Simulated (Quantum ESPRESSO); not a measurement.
# MnPt (P4/mmm) in Quantum ESPRESSO: equation of state

How stiff is MnPt in PBEsol, and what volume does it want? The cell is scaled to several volumes.

All numbers are computed with Quantum ESPRESSO 7.5; they aren't measurements. Logs are shortened: lines on timing, memory, paths and dates and some standing lists are left out, and cuts for length are marked.

## 1. The structure

The structure is tetragonal, space group P4/mmm (No. 123). The conventional cell has a = 2.830 Å, b = 2.830 Å, c = 3.660 Å, α = 90.00°, β = 90.00°, γ = 90.00°. Pt (site symmetry 4/mmm) has 8 Mn at 2.71 Å and 4 Pt at 2.83 Å as nearest neighbours. Around Mn (site symmetry 4/mmm) lie 8 Pt at 2.71 Å and 4 Mn at 2.83 Å.

## 2. Single point, PBEsol, collinear spin, ferromagnetic start, 13.78 Å³/atom

The input, pw.in:

```
&CONTROL
  calculation = 'scf'
  prefix = 'pwscf'
  outdir = './tmp'
  pseudo_dir = './pseudo'
  tstress = .true.
  disk_io = 'nowf'
/
&SYSTEM
  ibrav = 0
  nat = 2
  ntyp = 2
  ecutwfc = 45
  ecutrho = 360
  nbnd = 26
  occupations = 'smearing'
  smearing = 'fd'
  degauss = 0.00367493
  nspin = 2
  starting_magnetization(1) = 0
  starting_magnetization(2) = 0.2667
/
&ELECTRONS
  conv_thr = 4d-10
  electron_maxstep = 120
  mixing_beta = 0.3
/
ATOMIC_SPECIES
Pt   195.0840 pt_pbesol_v1.4.uspp.F.UPF
Mn    54.9380 mn_pbesol_v1.5.uspp.F.UPF
CELL_PARAMETERS angstrom
   2.7722286877    0.0000000000    0.0000000000
   0.0000000000    2.7722286877    0.0000000000
   0.0000000000    0.0000000000    3.5852851579
ATOMIC_POSITIONS crystal
Pt     0.5000000000    0.5000000000    0.5000000000
Mn     0.0000000000    0.0000000000    0.0000000000
K_POINTS automatic
9 9 7 0 0 0
```

Potentials or basis: GBRV 1.5 PBEsol.

Run with:

```
OMP_NUM_THREADS=1 mpirun -n 2 pw.x -nk 2 -in pw.in > pw.out
```

pw.out:

```text
This program is part of the open-source Quantum ESPRESSO suite
     for quantum simulation of materials; please cite
         "P. Giannozzi et al., J. Phys.:Condens. Matter 21 395502 (2009);
         "P. Giannozzi et al., J. Phys.:Condens. Matter 29 465901 (2017);
         "P. Giannozzi et al., J. Chem. Phys. 152 154105 (2020);
     in publications or presentations arising from this work. More details at

     Message from routine setup:
     using ibrav=0 with symmetry is DISCOURAGED, use correct ibrav instead

     K-points division:     npool     =       2
     Subspace diagonalization in iterative solution of the eigenvalue problem:
     a serial algorithm will be used

     G-vector sticks info
     --------------------
     sticks:   dense  smooth     PW     G-vecs:    dense   smooth      PW
     Sum         793     401    121                21417     7557    1361

     Using Slab Decomposition

     bravais-lattice index     =            0
     lattice parameter (alat)  =       5.2388  a.u.
     unit-cell volume          =     185.9424 (a.u.)^3
     number of atoms/cell      =            2
     number of atomic types    =            2
     number of electrons       =        31.00
     number of Kohn-Sham states=           26
     kinetic-energy cutoff     =      45.0000  Ry
     charge density cutoff     =     360.0000  Ry
     scf convergence threshold =      4.0E-10
     mixing beta               =       0.3000
     number of iterations used =            8  plain     mixing
     Exchange-correlation= SLA  PW   PSX  PSC
                           (   1   4  10   8   0   0   0)

     celldm(1)=   5.238753  celldm(2)=   0.000000  celldm(3)=   0.000000
     celldm(4)=   0.000000  celldm(5)=   0.000000  celldm(6)=   0.000000

     crystal axes: (cart. coord. in units of alat)
               a(1) = (   1.000000   0.000000   0.000000 )
               a(2) = (   0.000000   1.000000   0.000000 )
               a(3) = (   0.000000   0.000000   1.293286 )

     reciprocal axes: (cart. coord. in units 2 pi/alat)
               b(1) = (  1.000000  0.000000  0.000000 )
               b(2) = (  0.000000  1.000000  0.000000 )
               b(3) = (  0.000000  0.000000  0.773224 )

     PseudoPot. # 1 for Pt read from file:
     pt_pbesol_v1.4.uspp.F.UPF
     Pseudo is Ultrasoft + core correction, Zval = 16.0
     Generated by new atomic code, or converted to UPF format
     Using radial grid of  985 points,  6 beta functions with:
                l(1) =   0
                l(2) =   0
                l(3) =   1
                l(4) =   1
                l(5) =   2
                l(6) =   2
     Q(r) pseudized with  8 coefficients,  rinner =    1.300   1.300   1.300
                                                       1.300   1.300

     PseudoPot. # 2 for Mn read from file:
     mn_pbesol_v1.5.uspp.F.UPF
     Pseudo is Ultrasoft + core correction, Zval = 15.0
     Generated by new atomic code, or converted to UPF format
     Using radial grid of  859 points,  6 beta functions with:
                l(1) =   0
                l(2) =   0
                l(3) =   1
                l(4) =   1
                l(5) =   2
                l(6) =   2
     Q(r) pseudized with  8 coefficients,  rinner =    0.950   0.950   0.950
                                                       0.950   0.950

     atomic species   valence    mass     pseudopotential
     Pt               16.00   195.08400     Pt( 1.00)
     Mn               15.00    54.93800     Mn( 1.00)

     Starting magnetic structure
     atomic species   magnetization
     Pt              0.000
     Mn              0.267

     16 Sym. Ops., with inversion, found

   Cartesian axes

     site n.     atom                  positions (alat units)
         1        Pt     tau(   1) = (   0.5000000   0.5000000   0.6466431  )
         2        Mn     tau(   2) = (   0.0000000   0.0000000   0.0000000  )

     number of k points=    60  Fermi-Dirac smearing, width (Ry)=  0.0037
                       cart. coord. in units 2pi/alat
        k(    1) = (   0.0000000   0.0000000   0.0000000), wk =   0.0017637
        k(    2) = (   0.0000000   0.0000000   0.1104606), wk =   0.0035273
        k(    3) = (   0.0000000   0.0000000   0.2209212), wk =   0.0035273
        k(    4) = (   0.0000000   0.0000000   0.3313817), wk =   0.0035273
        k(    5) = (   0.0000000   0.1111111   0.0000000), wk =   0.0070547
        k(    6) = (   0.0000000   0.1111111   0.1104606), wk =   0.0141093
[... 52 lines left out ...]
        k(   59) = (   0.4444444   0.4444444   0.2209212), wk =   0.0141093
        k(   60) = (   0.4444444   0.4444444   0.3313817), wk =   0.0141093

     Dense  grid:    21417 G-vectors     FFT dimensions: (  32,  32,  45)

     Smooth grid:     7557 G-vectors     FFT dimensions: (  24,  24,  30)

     Check: negative core charge=   -0.000011
     Generating pointlists ...
[... 49 lines left out ...]
     Davidson diagonalization with overlap
     ethr =  2.49E-03,  avg # of iterations =  1.0

     negative rho (up, down):  8.783E-02 8.621E-02

     total energy              =    -421.66217731 Ry
     estimated scf accuracy    <       0.02054648 Ry

     total magnetization       =     3.81 Bohr mag/cell
     absolute magnetization    =     3.85 Bohr mag/cell

     iteration #  5     ecut=    45.00 Ry     beta= 0.30
     Davidson diagonalization with overlap
     ethr =  6.63E-05,  avg # of iterations =  1.6

     negative rho (up, down):  8.763E-02 8.453E-02

     total energy              =    -421.66535059 Ry
     estimated scf accuracy    <       0.00367402 Ry

     total magnetization       =     3.79 Bohr mag/cell
     absolute magnetization    =     3.84 Bohr mag/cell

     iteration #  6     ecut=    45.00 Ry     beta= 0.30
     Davidson diagonalization with overlap
     ethr =  1.19E-05,  avg # of iterations =  2.2

     negative rho (up, down):  8.776E-02 8.438E-02

     total energy              =    -421.66609423 Ry
     estimated scf accuracy    <       0.00038992 Ry

     total magnetization       =     3.88 Bohr mag/cell
     absolute magnetization    =     3.96 Bohr mag/cell

     iteration #  7     ecut=    45.00 Ry     beta= 0.30
     Davidson diagonalization with overlap
     ethr =  1.26E-06,  avg # of iterations =  3.3

     negative rho (up, down):  8.791E-02 8.422E-02

     total energy              =    -421.66623317 Ry
     estimated scf accuracy    <       0.00042762 Ry

     total magnetization       =     3.91 Bohr mag/cell
     absolute magnetization    =     3.99 Bohr mag/cell

     iteration #  8     ecut=    45.00 Ry     beta= 0.30
     Davidson diagonalization with overlap
     ethr =  1.26E-06,  avg # of iterations =  1.1

     negative rho (up, down):  8.800E-02 8.420E-02

     total energy              =    -421.66629996 Ry
     estimated scf accuracy    <       0.00005546 Ry

     total magnetization       =     3.93 Bohr mag/cell
     absolute magnetization    =     4.02 Bohr mag/cell

     iteration #  9     ecut=    45.00 Ry     beta= 0.30
     Davidson diagonalization with overlap
     ethr =  1.79E-07,  avg # of iterations =  1.1

     negative rho (up, down):  8.804E-02 8.420E-02

     total energy              =    -421.66631043 Ry
     estimated scf accuracy    <       0.00001182 Ry

     total magnetization       =     3.94 Bohr mag/cell
     absolute magnetization    =     4.03 Bohr mag/cell

     iteration # 10     ecut=    45.00 Ry     beta= 0.30
     Davidson diagonalization with overlap
     ethr =  3.81E-08,  avg # of iterations =  1.6

     negative rho (up, down):  8.806E-02 8.420E-02

     total energy              =    -421.66631216 Ry
     estimated scf accuracy    <       0.00000458 Ry

     total magnetization       =     3.95 Bohr mag/cell
     absolute magnetization    =     4.04 Bohr mag/cell

     iteration # 11     ecut=    45.00 Ry     beta= 0.30
     Davidson diagonalization with overlap
     ethr =  1.48E-08,  avg # of iterations =  1.1

     negative rho (up, down):  8.806E-02 8.420E-02

     total energy              =    -421.66631284 Ry
     estimated scf accuracy    <       0.00000012 Ry

     total magnetization       =     3.95 Bohr mag/cell
     absolute magnetization    =     4.04 Bohr mag/cell

     iteration # 12     ecut=    45.00 Ry     beta= 0.30
     Davidson diagonalization with overlap
     ethr =  3.72E-10,  avg # of iterations =  3.3

     negative rho (up, down):  8.806E-02 8.420E-02

     total energy              =    -421.66631293 Ry
     estimated scf accuracy    <       0.00000005 Ry

     total magnetization       =     3.95 Bohr mag/cell
     absolute magnetization    =     4.04 Bohr mag/cell

     iteration # 13     ecut=    45.00 Ry     beta= 0.30
     Davidson diagonalization with overlap
     ethr =  1.54E-10,  avg # of iterations =  1.3

     negative rho (up, down):  8.806E-02 8.420E-02

     total energy              =    -421.66631294 Ry
     estimated scf accuracy    <          1.1E-09 Ry

     total magnetization       =     3.95 Bohr mag/cell
     absolute magnetization    =     4.04 Bohr mag/cell

     iteration # 14     ecut=    45.00 Ry     beta= 0.30
     Davidson diagonalization with overlap
     ethr =  3.51E-12,  avg # of iterations =  2.3

     negative rho (up, down):  8.806E-02 8.420E-02

     Magnetic moment per site  (integrated on atomic sphere of radius R)
     atom   1 (R=0.395)  charge= 13.7515  magn=  0.3587
     atom   2 (R=0.395)  charge= 13.5921  magn=  3.5086

     End of self-consistent calculation

     Number of k-points >= 100: set verbosity='high' to print the bands.

     the Fermi energy is    20.3302 ev

!    total energy              =    -421.66631295 Ry
     estimated scf accuracy    <          2.6E-10 Ry
     smearing contrib. (-TS)   =      -0.00089274 Ry
     internal energy E=F+TS    =    -421.66542021 Ry

     The total energy is F=E-TS. E is the sum of the following terms:
     one-electron contribution =    -109.63270067 Ry
     hartree contribution      =      77.63582893 Ry
     xc contribution           =     -83.17229801 Ry
     ewald contribution        =    -306.49625046 Ry

     total magnetization       =     3.95 Bohr mag/cell
     absolute magnetization    =     4.04 Bohr mag/cell

     convergence has been achieved in  14 iterations

     Computing stress (Cartesian axis) and pressure

     negative rho (up, down):  8.806E-02 8.420E-02
          total   stress  (Ry/bohr**3)                   (kbar)     P=       65.81
   0.00049794   0.00000000   0.00000000           73.25        0.00        0.00
   0.00000000   0.00049794   0.00000000            0.00       73.25        0.00
   0.00000000   0.00000000   0.00034622            0.00        0.00       50.93

=------------------------------------------------------------------------------=
   JOB DONE.
=------------------------------------------------------------------------------=
```

It took 26 s on 2 MPI ranks of Intel Xeon Platinum 8488C (Sapphire Rapids), shared host; peak memory 0.24 GiB.

Results:

```
Free energy                                           : -5737.0625 eV
Pressure                                              : 6.6 GPa
Band gap on the k mesh                                : none (metal or under the smearing width)
Net moment                                            : 3.95 μB per cell
Absolute moment                                       : 4.04 μB per cell
Site moments                                          : Pt +0.36; Mn +3.51 μB
Valence electrons inside the program's atomic spheres : Pt 13.75; Mn 13.59
```

## 3. Single point, PBEsol, collinear spin, ferromagnetic start, 14.07 Å³/atom

Changes to pw.in since step 2:

```diff
@@ -31,5 +31,5 @@
 CELL_PARAMETERS angstrom
-   2.7722286877    0.0000000000    0.0000000000
-   0.0000000000    2.7722286877    0.0000000000
-   0.0000000000    0.0000000000    3.5852851579
+   2.7917520681    0.0000000000    0.0000000000
+   0.0000000000    2.7917520681    0.0000000000
+   0.0000000000    0.0000000000    3.6105344768
 ATOMIC_POSITIONS crystal
```

Potentials or basis: GBRV 1.5 PBEsol.

Run with:

```
OMP_NUM_THREADS=1 mpirun -n 2 pw.x -nk 2 -in pw.in > pw.out
```

Run time: 26 s. Hardware: 2 MPI ranks of Intel Xeon Platinum 8488C (Sapphire Rapids), shared host; peak memory 0.24 GiB.

It converged, with:

```
Free energy                                           : -5737.0806 eV
Pressure                                              : 2.4 GPa
Band gap on the k mesh                                : none (metal or under the smearing width)
Net moment                                            : 4.02 μB per cell
Absolute moment                                       : 4.11 μB per cell
Site moments                                          : Pt +0.36; Mn +3.58 μB
Valence electrons inside the program's atomic spheres : Pt 13.80; Mn 13.60
```

## 4. Single point, PBEsol, collinear spin, ferromagnetic start, 14.36 Å³/atom

Changes to pw.in since step 3:

```diff
@@ -31,5 +31,5 @@
 CELL_PARAMETERS angstrom
-   2.7917520681    0.0000000000    0.0000000000
-   0.0000000000    2.7917520681    0.0000000000
-   0.0000000000    0.0000000000    3.6105344768
+   2.8110061391    0.0000000000    0.0000000000
+   0.0000000000    2.8110061391    0.0000000000
+   0.0000000000    0.0000000000    3.6354355015
 ATOMIC_POSITIONS crystal
```

Run with:

```
OMP_NUM_THREADS=1 mpirun -n 2 pw.x -nk 2 -in pw.in > pw.out
```

Run time: 27 s. Hardware: 2 MPI ranks of Intel Xeon Platinum 8488C (Sapphire Rapids), shared host; peak memory 0.24 GiB.

It converged, with:

```yaml
Free_energy: -5737.0845 eV
Pressure: -1.2 GPa
Band_gap_on_the_k_mesh: none (metal or under the smearing width)
Net_moment: 4.09 μB per cell
Absolute_moment: 4.19 μB per cell
Site_moments: Pt +0.36; Mn +3.65 μB
Valence_electrons_inside_the_program's_atomic_spheres: Pt 13.84; Mn 13.60
```

## 5. Single point, PBEsol, collinear spin, ferromagnetic start, 14.66 Å³/atom

Changes to pw.in since step 4:

```diff
@@ -31,5 +31,5 @@
 CELL_PARAMETERS angstrom
-   2.8110061391    0.0000000000    0.0000000000
-   0.0000000000    2.8110061391    0.0000000000
-   0.0000000000    0.0000000000    3.6354355015
+   2.8300000000    0.0000000000    0.0000000000
+   0.0000000000    2.8300000000    0.0000000000
+   0.0000000000    0.0000000000    3.6600000000
 ATOMIC_POSITIONS crystal
```

Run with:

```
OMP_NUM_THREADS=1 mpirun -n 2 pw.x -nk 2 -in pw.in > pw.out
```

It took 30 s on 2 MPI ranks of Intel Xeon Platinum 8488C (Sapphire Rapids), shared host; peak memory 0.24 GiB.

The run converged. Its results:

| Quantity | Value |
| --- | --- |
| Free energy | -5737.0760 eV |
| Pressure | -4.3 GPa |
| Band gap on the k mesh | none (metal or under the smearing width) |
| Net moment | 4.17 μB per cell |
| Absolute moment | 4.26 μB per cell |
| Site moments | Pt +0.36; Mn +3.73 μB |
| Valence electrons inside the program's atomic spheres | Pt 13.89; Mn 13.61 |

## 6. Single point, PBEsol, collinear spin, ferromagnetic start, 14.95 Å³/atom

Changes to pw.in since step 5:

```diff
@@ -31,5 +31,5 @@
 CELL_PARAMETERS angstrom
-   2.8300000000    0.0000000000    0.0000000000
-   0.0000000000    2.8300000000    0.0000000000
-   0.0000000000    0.0000000000    3.6600000000
+   2.8487422681    0.0000000000    0.0000000000
+   0.0000000000    2.8487422681    0.0000000000
+   0.0000000000    0.0000000000    3.6842391170
 ATOMIC_POSITIONS crystal
```

Potentials or basis: GBRV 1.5 PBEsol.

Run with:

```
OMP_NUM_THREADS=1 mpirun -n 2 pw.x -nk 2 -in pw.in > pw.out
```

Run time: 28 s. Hardware: 2 MPI ranks of Intel Xeon Platinum 8488C (Sapphire Rapids), shared host; peak memory 0.24 GiB.

It converged, with:

```
Free energy                                           : -5737.0566 eV
Pressure                                              : -7.2 GPa
Band gap on the k mesh                                : none (metal or under the smearing width)
Net moment                                            : 4.24 μB per cell
Absolute moment                                       : 4.33 μB per cell
Site moments                                          : Pt +0.36; Mn +3.79 μB
Valence electrons inside the program's atomic spheres : Pt 13.93; Mn 13.61
```

## 7. Single point, PBEsol, collinear spin, ferromagnetic start, 15.24 Å³/atom

Changes to pw.in since step 6:

```diff
@@ -31,5 +31,5 @@
 CELL_PARAMETERS angstrom
-   2.8487422681    0.0000000000    0.0000000000
-   0.0000000000    2.8487422681    0.0000000000
-   0.0000000000    0.0000000000    3.6842391170
+   2.8672411128    0.0000000000    0.0000000000
+   0.0000000000    2.8672411128    0.0000000000
+   0.0000000000    0.0000000000    3.7081634180
 ATOMIC_POSITIONS crystal
```

Run with:

```
OMP_NUM_THREADS=1 mpirun -n 2 pw.x -nk 2 -in pw.in > pw.out
```

It took 30 s on 2 MPI ranks of Intel Xeon Platinum 8488C (Sapphire Rapids), shared host; peak memory 0.24 GiB.

The run converged. Its results:

| Quantity | Value |
| --- | --- |
| Free energy | -5737.0269 eV |
| Pressure | -9.9 GPa |
| Band gap on the k mesh | none (metal or under the smearing width) |
| Net moment | 4.29 μB per cell |
| Absolute moment | 4.38 μB per cell |
| Site moments | Pt +0.35; Mn +3.85 μB |
| Valence electrons inside the program's atomic spheres | Pt 13.97; Mn 13.62 |

## 8. Single point, PBEsol, collinear spin, ferromagnetic start, 15.54 Å³/atom

Changes to pw.in since step 7:

```diff
@@ -31,5 +31,5 @@
 CELL_PARAMETERS angstrom
-   2.8672411128    0.0000000000    0.0000000000
-   0.0000000000    2.8672411128    0.0000000000
-   0.0000000000    0.0000000000    3.7081634180
+   2.8855042875    0.0000000000    0.0000000000
+   0.0000000000    2.8855042875    0.0000000000
+   0.0000000000    0.0000000000    3.7317829301
 ATOMIC_POSITIONS crystal
```

Run with:

```
OMP_NUM_THREADS=1 mpirun -n 2 pw.x -nk 2 -in pw.in > pw.out
```

Run time: 28 s. Hardware: 2 MPI ranks of Intel Xeon Platinum 8488C (Sapphire Rapids), shared host; peak memory 0.26 GiB.

It converged, with:

```
Free energy                                           : -5736.9879 eV
Pressure                                              : -12.3 GPa
Band gap on the k mesh                                : none (metal or under the smearing width)
Net moment                                            : 4.33 μB per cell
Absolute moment                                       : 4.42 μB per cell
Site moments                                          : Pt +0.35; Mn +3.89 μB
Valence electrons inside the program's atomic spheres : Pt 14.01; Mn 13.62
```

## 9. Equation of state, PBEsol, collinear spin, ferromagnetic start

Potentials or basis: GBRV 1.5 PBEsol.

No new run: the results of the series are fitted here.

Results:

```
Equilibrium volume                        : 14.31 Å³/atom
Bulk modulus at fixed shape and positions : 169 GPa
Pressure derivative of the bulk modulus   : 4.1 (rough: it moves with the points fitted)
```

Energy against volume, from the lowest point:
| volume (Å³/atom) | energy (meV/atom) |
| --- | --- |
| 13.777 | 11.02 |
| 14.070 | 1.95 |
| 14.363 | 0.00 |
| 14.656 | 4.24 |
| 14.949 | 13.95 |
| 15.243 | 28.79 |
| 15.536 | 48.31 |

Caveat: the cell was scaled at fixed shape and fractional positions, which overstates the stiffness of a crystal with free parameters, most of all of layers and chains. Spin-orbit coupling is left out, which matters for the levels of Pt.
